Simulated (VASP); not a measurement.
# GaS in VASP: further runs

The runs below take GaS through single point, with LDA.

Program: VASP 6.6.1. These are calculated values, not measurements. Logs are shortened: lines on timing, memory, paths and dates and some standing lists are left out, and cuts for length are marked.

## (1) The structure

The cell holds a slab with vacuum, 4 atoms: a = 3.585 Å, b = 3.585 Å, c = 16.650 Å, α = 90.00°, β = 90.00°, γ = 120.00°.

## (2) Single point, LDA

Input file INCAR:

```
  PREC = Accurate
  ENCUT = 400
  EDIFF = 1E-7
  ISMEAR = 0
  SIGMA = 0.05
  LREAL = False
  LASPH = True
  NELM = 120
  ALGO = Normal
  ISIF = 2
  LWAVE = False
  LCHARG = False
  LDIPOL = True
  IDIPOL = 3
  DIPOL = 0.5 0.5 0.500
  GGA = CA
  NBANDS = 31
  LVHAR = True
  LVACPOTAV = True
```

Input file KPOINTS:

```
Automatic mesh
0
Gamma
  9 9 1
```

Input file POSCAR:

```
GaS
1.0
    3.5850000000      0.0000000000      0.0000000000
   -1.7925000000      3.1047010700      0.0000000000
    0.0000000000      0.0000000000     16.6500000000
S Ga
2 2
Direct
    0.3333333333      0.6666666667      0.3603603604
    0.3333333333      0.6666666667      0.6396396396
    0.6666666667      0.3333333333      0.4255255255
    0.6666666667      0.3333333333      0.5744744745
```

Potentials or basis: VASP PAW LDA potentials, release 64 (S, Ga_d).

The run is started by

```bash
$ cat potpaw_LDA.64/S/POTCAR potpaw_LDA.64/Ga_d/POTCAR > POTCAR
$ mpirun -np 1 vasp_std > vasp.out
```

OUTCAR:

```text
PREC = Accurate
   ENCUT = 400
   EDIFF = 1E-7
   ISMEAR = 0
   LREAL = False
   LASPH = True
   NELM = 120
   ISIF = 2
   GGA = CA

 Found     12 irreducible k-points:

 Following reciprocal coordinates:
            Coordinates               Weight
  0.000000  0.000000  0.000000      1.000000
  0.111111  0.000000  0.000000      6.000000
  0.222222  0.000000  0.000000      6.000000
  0.333333  0.000000  0.000000      6.000000
  0.444444  0.000000  0.000000      6.000000
  0.111111  0.111111  0.000000      6.000000
   k-points           NKPTS =     12   k-points in BZ     NKDIM =     12   number of bands    NBANDS=     31
   number of dos      NEDOS =    301   number of ions     NIONS =      4
   total plane-waves  NPLWV =  64512
   dimension x,y,z NGX =    24 NGY =   24 NGZ =  112
   dimension x,y,z NGXF=    48 NGYF=   48 NGZF=  224
   ions per type =               2   2
   NGX,Y,Z   is equivalent  to a cutoff of  11.13, 11.13, 11.18 a.u.
   NGXF,Y,Z  is equivalent  to a cutoff of  22.26, 22.26, 22.37 a.u.
 SYSTEM =  unknown system
   PREC   = accura    normal or accurate (medium, high low for compatibility)
   ISTART =      0    job   : 0-new  1-cont  2-samecut
   ICHARG =      2    charge: 1-file 2-atom 10-const
   ISPIN  =      1    spin polarized calculation?
   LNONCOLLINEAR =      F non collinear calculations
   LSORBIT =      F    spin-orbit coupling
   LASPH  =      T    aspherical Exc in radial PAW
   ENCUT  =  400.0 eV  29.40 Ry    5.42 a.u.   5.85  5.85 27.15*2*pi/ulx,y,z
   NELM   =    120;   NELMIN=  2; NELMDL= -5     # of ELM steps
   EDIFF  = 0.1E-06   stopping-criterion for ELM
   LREAL  =      F    real-space projection
   EDIFFG = 0.1E-05   stopping-criterion for IOM
   NSW    =      0    number of steps for IOM
   IBRION =     -1    ionic relax: 0-MD 1-quasi-New 2-CG
   NFREE  =      0    steps in history (QN), initial steepest desc. (CG)
   ISIF   =      2    stress and relaxation
   ISYM   =      2    0-nonsym 1-usesym 2-fastsym
   POTIM  = 0.5000    time-step for ionic-motion
   TEBEG  =    0.0;   TEEND  =   0.0 temperature during run
   PSTRESS=    0.0 pullay stress
   NELECT =      38.0000    total number of electrons
   NUPDOWN=      -1.0000    fix difference up-down
   EMIN   =  10.00;   EMAX   =-10.00  energy-range for DOS
   EFERMI =   0.00;   METHOD = LEGACY
   ISMEAR =     0;   SIGMA  =   0.05  broadening in eV -4-tet -1-fermi 0-gaus
   EFERMI_NEDOS =   21; number of points for ismear=-14 and -15
   IALGO  =     38    algorithm
   IMIX   =      4    mixing-type and parameters
     AMIX     =   0.40;   BMIX     =  1.00
     AMIX_MAG =   1.60;   BMIX_MAG =  1.00
  volume/ion in A,a.u.               =      46.33       312.65
  Fermi-wavevector in a.u.,A,eV,Ry     =   0.965373  1.824290 12.679871  0.931944
  Thomas-Fermi vector in A             =   2.095084
   LORBIT       =      0    0 simple, 1 ext, 2 COOP (PROOUT), +10 PAW based schemes
   GGA     = CA    functional components
   LHFCALC =     F    Hartree Fock is set to
   AEXX    =    0.0000 exact exchange contribution
   IVDW    =     0    specifies the selected vdW correction
   LEPSILON=     F    determine dielectric tensor
   LRPA    =     F    only Hartree local field effects (RPA)
 non-spin polarized calculation
 Gauss-broadening in eV      SIGMA  =   0.05
  energy-cutoff  :      400.00
  volume of cell :      185.32
 maximum number of plane-waves:      3386
 NGX is ok and might be reduce to    24
   NGX = 11   NGY = 11   NGZ = 55

 number of electron      37.9999987 magnetization

 dipolmoment           0.000000      0.000000     -0.000000 electrons x Angstroem

 Free energy of the ion-electron system (eV)
  ---------------------------------------------------
  ext. energy  EPLUGINS =         0.00000000
  ---------------------------------------------------
  free energy    TOTEN  =       -19.04624082 eV

  energy without entropy =      -19.04624082  energy(sigma->0) =      -19.04624082

 E-fermi :  -1.7074     XC(G=0):  -5.1468

 val. band max:       -2.0068763496   @ k =   0.1111   0.1111   0.0000
 cond. band min:       0.4239790417   @ k =   0.0000   0.0000   0.0000
 fundamental gap:      2.4308553912
 Fermi energy:        -1.7074369479

 k-point     1 :       0.0000    0.0000    0.0000
  band No.  band energies     occupation
      1     -16.3657      2.00000
      2     -16.2549      2.00000
      3     -16.2549      2.00000
      4     -16.2064      2.00000
      5     -16.2064      2.00000
      6     -16.1690      2.00000
[... 23 lines left out ...]
     30       7.6953      0.00000
     31       8.1231      0.00000

 k-point     2 :       0.1111    0.0000    0.0000
  band No.  band energies     occupation
      1     -16.3776      2.00000
      2     -16.2794      2.00000
      3     -16.2653      2.00000
      4     -16.2502      2.00000
      5     -16.1985      2.00000
      6     -16.1733      2.00000
[... 23 lines left out ...]
     30       7.5110      0.00000
     31       7.6126      0.00000

 k-point     3 :       0.2222    0.0000    0.0000
  band No.  band energies     occupation
      1     -16.4255      2.00000
      2     -16.3494      2.00000
      3     -16.2974      2.00000
      4     -16.2411      2.00000
      5     -16.1829      2.00000
      6     -16.1790      2.00000
[... 23 lines left out ...]
     30       6.9131      0.00000
     31       7.6226      0.00000

 k-point     4 :       0.3333    0.0000    0.0000
  band No.  band energies     occupation
      1     -16.4806      2.00000
      2     -16.4123      2.00000
      3     -16.2954      2.00000
      4     -16.2357      2.00000
      5     -16.1929      2.00000
      6     -16.1568      2.00000
[... 23 lines left out ...]
     30       7.4811      0.00000
     31       8.1368      0.00000

 k-point     5 :       0.4444    0.0000    0.0000
  band No.  band energies     occupation
      1     -16.5124      2.00000
      2     -16.4448      2.00000
      3     -16.2918      2.00000
      4     -16.2344      2.00000
      5     -16.1991      2.00000
      6     -16.1424      2.00000
[... 23 lines left out ...]
     30       7.7782      0.00000
     31       8.1993      0.00000

 k-point     6 :       0.1111    0.1111    0.0000
  band No.  band energies     occupation
      1     -16.4090      2.00000
      2     -16.3276      2.00000
      3     -16.2959      2.00000
      4     -16.2442      2.00000
      5     -16.1861      2.00000
      6     -16.1788      2.00000
[... 23 lines left out ...]
     30       6.8460      0.00000
     31       7.6453      0.00000

 [... further k-points ...]

------------------------ aborting loop because EDIFF is reached ----------------------------------------

  FORCE on cell =-STRESS in cart. coord.  units (eV):
  Direction    XX          YY          ZZ          XY          YZ          ZX
  --------------------------------------------------------------------------------------
  -------------------------------------------------------------------------------------
  Total       -1.7020232     -1.7020232     -1.8293339      0.0000000      0.0000000      0.0000000
  in kB      -14.7147495    -14.7147495    -15.8154073      0.0000000      0.0000000      0.0000000
  external PRESSURE =     -15.0816354 kB  Pullay stress =       0.0000000 kB

 VOLUME and BASIS-vectors are now :
 -----------------------------------------------------------------------------
  energy-cutoff  :      400.00
  volume of cell :      185.32
      direct lattice vectors                 reciprocal lattice vectors
     3.585000000  0.000000000  0.000000000     0.278940028  0.161046100  0.000000000
    -1.792500000  3.104701070  0.000000000     0.000000000  0.322092201  0.000000000
     0.000000000  0.000000000 16.650000000     0.000000000  0.000000000  0.060060060

 POSITION                                       TOTAL-FORCE (eV/Angst)
 -----------------------------------------------------------------------------------
     -0.00000      2.06980      6.00000        -0.000000      0.000000      0.275161
     -0.00000      2.06980     10.65000        -0.000000      0.000000     -0.275161
      1.79250      1.03490      7.08500         0.000000     -0.000000      0.175903
      1.79250      1.03490      9.56500         0.000000     -0.000000     -0.175903
 -----------------------------------------------------------------------------------
    total drift:                                0.000001     -0.000000      0.000000

  FREE ENERGIE OF THE ION-ELECTRON SYSTEM (eV)
  ---------------------------------------------------
  free  energy   TOTEN  =       -19.0462408190 eV

  energy  without entropy=      -19.0462408190  energy(sigma->0) =      -19.04624082

 vacuum level on the upper side and lower side of the slab         4.418         4.418
```

Run time: 41 s. Hardware: 1 thread of Intel Xeon Platinum 8488C (Sapphire Rapids), shared host; peak memory 0.21 GiB.

These settings aren't checked as converged: the numbers below hold their error.

What came out:

```yaml
Free_energy: -19.0462 eV
Largest_force: 0.275 eV/Å
Band_gap_on_the_k_mesh: 2.43 eV, indirect (least direct gap 2.56 eV)
Ionisation_potential_of_the_upper_face: 6.42 eV
```

## (3) Single point, LDA

This run uses another cell than the first one, of 63.03 Å³/atom, 1.360 times its volume.

INCAR is that of step 2.

KPOINTS is that of step 2.

Input file POSCAR:

```
GaS
1.0
    3.5850000000      0.0000000000      0.0000000000
   -1.7925000000      3.1047010700      0.0000000000
    0.0000000000      0.0000000000     22.6500000000
S Ga
2 2
Direct
    0.3333333333      0.6666666667      0.3973509934
    0.3333333333      0.6666666667      0.6026490066
    0.6666666667      0.3333333333      0.4452538631
    0.6666666667      0.3333333333      0.5547461369
```

Potentials or basis: VASP PAW LDA potentials, release 64 (S, Ga_d).

The run is started by

```bash
$ cat potpaw_LDA.64/S/POTCAR potpaw_LDA.64/Ga_d/POTCAR > POTCAR
$ mpirun -np 1 vasp_std > vasp.out
```

OUTCAR:

```text
PREC = Accurate
   ENCUT = 400
   EDIFF = 1E-7
   ISMEAR = 0
   LREAL = False
   LASPH = True
   NELM = 120
   ISIF = 2
   GGA = CA

 Found     12 irreducible k-points:

 Following reciprocal coordinates:
            Coordinates               Weight
  0.000000  0.000000  0.000000      1.000000
  0.111111  0.000000  0.000000      6.000000
  0.222222  0.000000  0.000000      6.000000
  0.333333  0.000000  0.000000      6.000000
  0.444444  0.000000  0.000000      6.000000
  0.111111  0.111111  0.000000      6.000000
   k-points           NKPTS =     12   k-points in BZ     NKDIM =     12   number of bands    NBANDS=     31
   number of dos      NEDOS =    301   number of ions     NIONS =      4
   total plane-waves  NPLWV =  86400
   dimension x,y,z NGX =    24 NGY =   24 NGZ =  150
   dimension x,y,z NGXF=    48 NGYF=   48 NGZF=  300
   ions per type =               2   2
   NGX,Y,Z   is equivalent  to a cutoff of  11.13, 11.13, 11.01 a.u.
   NGXF,Y,Z  is equivalent  to a cutoff of  22.26, 22.26, 22.02 a.u.
 SYSTEM =  unknown system
   PREC   = accura    normal or accurate (medium, high low for compatibility)
   ISTART =      0    job   : 0-new  1-cont  2-samecut
   ICHARG =      2    charge: 1-file 2-atom 10-const
   ISPIN  =      1    spin polarized calculation?
   LNONCOLLINEAR =      F non collinear calculations
   LSORBIT =      F    spin-orbit coupling
   LASPH  =      T    aspherical Exc in radial PAW
   ENCUT  =  400.0 eV  29.40 Ry    5.42 a.u.   5.85  5.85 36.94*2*pi/ulx,y,z
   NELM   =    120;   NELMIN=  2; NELMDL= -5     # of ELM steps
   EDIFF  = 0.1E-06   stopping-criterion for ELM
   LREAL  =      F    real-space projection
   EDIFFG = 0.1E-05   stopping-criterion for IOM
   NSW    =      0    number of steps for IOM
   IBRION =     -1    ionic relax: 0-MD 1-quasi-New 2-CG
   NFREE  =      0    steps in history (QN), initial steepest desc. (CG)
   ISIF   =      2    stress and relaxation
   ISYM   =      2    0-nonsym 1-usesym 2-fastsym
   POTIM  = 0.5000    time-step for ionic-motion
   TEBEG  =    0.0;   TEEND  =   0.0 temperature during run
   PSTRESS=    0.0 pullay stress
   NELECT =      38.0000    total number of electrons
   NUPDOWN=      -1.0000    fix difference up-down
   EMIN   =  10.00;   EMAX   =-10.00  energy-range for DOS
   EFERMI =   0.00;   METHOD = LEGACY
   ISMEAR =     0;   SIGMA  =   0.05  broadening in eV -4-tet -1-fermi 0-gaus
   EFERMI_NEDOS =   21; number of points for ismear=-14 and -15
   IALGO  =     38    algorithm
   IMIX   =      4    mixing-type and parameters
     AMIX     =   0.40;   BMIX     =  1.00
     AMIX_MAG =   1.60;   BMIX_MAG =  1.00
  volume/ion in A,a.u.               =      63.03       425.32
  Fermi-wavevector in a.u.,A,eV,Ry     =   0.871252  1.646427 10.327904  0.759080
  Thomas-Fermi vector in A             =   1.990333
   LORBIT       =      0    0 simple, 1 ext, 2 COOP (PROOUT), +10 PAW based schemes
   GGA     = CA    functional components
   LHFCALC =     F    Hartree Fock is set to
   AEXX    =    0.0000 exact exchange contribution
   IVDW    =     0    specifies the selected vdW correction
   LEPSILON=     F    determine dielectric tensor
   LRPA    =     F    only Hartree local field effects (RPA)
 non-spin polarized calculation
 Gauss-broadening in eV      SIGMA  =   0.05
  energy-cutoff  :      400.00
  volume of cell :      252.10
 maximum number of plane-waves:      4600
 NGX is ok and might be reduce to    24
   NGX = 11   NGY = 11   NGZ = 73

 number of electron      38.0000011 magnetization

 dipolmoment           0.000000      0.000000     -0.000000 electrons x Angstroem

 Free energy of the ion-electron system (eV)
  ---------------------------------------------------
  ext. energy  EPLUGINS =         0.00000000
  ---------------------------------------------------
  free energy    TOTEN  =       -19.04561815 eV

  energy without entropy =      -19.04561815  energy(sigma->0) =      -19.04561815

 E-fermi :  -2.9497     XC(G=0):  -3.7920

 val. band max:       -3.1771096517   @ k =   0.1111   0.1111   0.0000
 cond. band min:      -0.7463943866   @ k =   0.0000   0.0000   0.0000
 fundamental gap:      2.4307152651
 Fermi energy:        -2.9497452062

 k-point     1 :       0.0000    0.0000    0.0000
  band No.  band energies     occupation
      1     -17.5360      2.00000
      2     -17.4251      2.00000
      3     -17.4251      2.00000
      4     -17.3765      2.00000
      5     -17.3765      2.00000
      6     -17.3392      2.00000
[... 193 lines left out ...]
     30       5.0628      0.00000
     31       5.2454      0.00000

 [... further k-points ...]

------------------------ aborting loop because EDIFF is reached ----------------------------------------

  FORCE on cell =-STRESS in cart. coord.  units (eV):
  Direction    XX          YY          ZZ          XY          YZ          ZX
  --------------------------------------------------------------------------------------
  -------------------------------------------------------------------------------------
  Total       -1.7007551     -1.7007551     -1.8310391      0.0000000      0.0000000     -0.0000000
  in kB      -10.8087437    -10.8087437    -11.6367320      0.0000000      0.0000000     -0.0000000
  external PRESSURE =     -11.0847398 kB  Pullay stress =       0.0000000 kB

 VOLUME and BASIS-vectors are now :
 -----------------------------------------------------------------------------
  energy-cutoff  :      400.00
  volume of cell :      252.10
      direct lattice vectors                 reciprocal lattice vectors
     3.585000000  0.000000000  0.000000000     0.278940028  0.161046100  0.000000000
    -1.792500000  3.104701070  0.000000000     0.000000000  0.322092201  0.000000000
     0.000000000  0.000000000 22.650000000     0.000000000  0.000000000  0.044150110

 POSITION                                       TOTAL-FORCE (eV/Angst)
 -----------------------------------------------------------------------------------
     -0.00000      2.06980      9.00000        -0.000000     -0.000000      0.274668
     -0.00000      2.06980     13.65000         0.000000     -0.000000     -0.274668
      1.79250      1.03490     10.08500        -0.000000      0.000000      0.174178
      1.79250      1.03490     12.56500        -0.000000      0.000000     -0.174178
 -----------------------------------------------------------------------------------
    total drift:                                0.000001     -0.000000      0.000000

  FREE ENERGIE OF THE ION-ELECTRON SYSTEM (eV)
  ---------------------------------------------------
  free  energy   TOTEN  =       -19.0456181491 eV

  energy  without entropy=      -19.0456181491  energy(sigma->0) =      -19.04561815

 vacuum level on the upper side and lower side of the slab         3.248         3.248
```

stdout:

```text
POSCAR found type information on POSCAR S Ga
 POSCAR found :  2 types and       4 ions
 scaLAPACK will be used
 LDA part: xc-table for (Slater(with rela. corr.)+CA(PZ))
 , standard interpolation
 POSCAR, INCAR and KPOINTS ok, starting setup
 FFT: planning ... GRIDC
 FFT: planning ... GRID_SOFT
 FFT: planning ... GRID
 WAVECAR not read
 entering main loop
 -----------------------------------------------------------------------------
|                                                                             |
|           W    W    AA    RRRRR   N    N  II  N    N   GGGG   !!!           |
|           W    W   A  A   R    R  NN   N  II  NN   N  G    G  !!!           |
|           W    W  A    A  R    R  N N  N  II  N N  N  G       !!!           |
|           W WW W  AAAAAA  RRRRR   N  N N  II  N  N N  G  GGG   !            |
|           WW  WW  A    A  R   R   N   NN  II  N   NN  G    G                |
|           W    W  A    A  R    R  N    N  II  N    N   GGGG   !!!           |
|                                                                             |
|     Did not find any points to average over, which means that no vacuum     |
|     field-free region was found. Please increase the size of  your cell     |
|     in the dimension of the dipole correction to obtain accurate            |
|     workfunction values.                                                    |
|                                                                             |
 -----------------------------------------------------------------------------
```

Run time: 61 s. Hardware: 1 thread of Intel Xeon Platinum 8488C (Sapphire Rapids), shared host; peak memory 0.24 GiB.

These settings aren't checked as converged: the numbers below hold their error.

Results:

| Item | Value |
| --- | --- |
| Free energy | -19.0456 eV |
| Largest force | 0.275 eV/Å |
| Band gap on the k mesh | 2.43 eV, indirect (least direct gap 2.56 eV) |
| Ionisation potential of the upper face | 6.43 eV |

## (4) The reference run

An earlier run on the cell as given: functional PBE; potentials or basis VASP PAW PBE potentials, release 64 (Ga_d, S); cutoff 520 eV; k mesh 9 × 9 × 2; occupations fermi-dirac, width 0.05 eV; no spin polarisation.

- Pressure: 2.1 GPa
- Largest force: 0.244 eV/Å
- Band gap on the k mesh: 1.60 eV, indirect (least direct gap 1.66 eV)
